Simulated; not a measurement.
Relaxed bulk TiPt:

```cif
data_structure
_symmetry_space_group_name_H-M 'Pm-3m'
_symmetry_Int_Tables_number 221
_cell_length_a 3.1793
_cell_length_b 3.1793
_cell_length_c 3.1793
_cell_angle_alpha 90.000
_cell_angle_beta 90.000
_cell_angle_gamma 90.000
_cell_volume 32.14
loop_
_atom_site_label
_atom_site_type_symbol
_atom_site_symmetry_multiplicity
_atom_site_Wyckoff_symbol
_atom_site_fract_x
_atom_site_fract_y
_atom_site_fract_z
_atom_site_occupancy
Ti1 Ti 1 b 0.50000 0.50000 0.50000 1
Pt1 Pt 1 a 0.00000 0.00000 0.00000 1
```

Miller indices refer to the conventional cell of Pm-3m (No. 221), a = 3.179 Å, b = 3.179 Å, c = 3.179 Å, α = 90.00°, β = 90.00°, γ = 90.00°.

Consider the (100) slab of 8 planes, 11.1 Å thick with 15 Å of vacuum as cut; outer planes Pt (top) and Ti (bottom), all atoms relaxed.

Computed with DFT PBE, scalar-relativistic, plane waves, PAW. Settings: cutoff 420 eV, Γ-centred mesh 11×11×1 on the computed 8-atom cell, Gaussian smearing of 0.10 eV; no spin polarisation. The cell repeats along c with a dipole correction in the vacuum.

The work function read from the bulk's Fermi level differs by 0.22 eV, so the slab's middle doesn't match the bulk reference (too thin, or relaxed to another structure or magnetic state).

(1) Give the surface energy (mean of both faces).

(2) Estimate the work function.

(3) Predict the dipole of the slab along +c, per cell.

(4) The top two planes lie 1.590 Å apart in the bulk. How does relaxation change this?

Spin-orbit coupling is left out, which matters for the bands of heavy elements. In some of the runs charge leaks into the vacuum, so their work functions can be off.

Results:

(1) 1.88 J/m².

(2) 4.95 eV (top), 4.00 eV (bottom).

(3) -0.05 e·Å.

(4) The spacing becomes 1.376 Å (-13.4 %).

Wall-clock times, where recorded: PBE cell relaxation (2 atoms), 9.7 s on 2 threads of Arm Neoverse V2; PBE single point (2 runs, 2 to 8 atoms), 2.1 to 50 s each on one thread (processor not recorded); PBE relaxation (8 atoms), 10 min on one thread (processor not recorded). This isn't a like-for-like benchmark. Some hosts were shared, and the program was a development build.
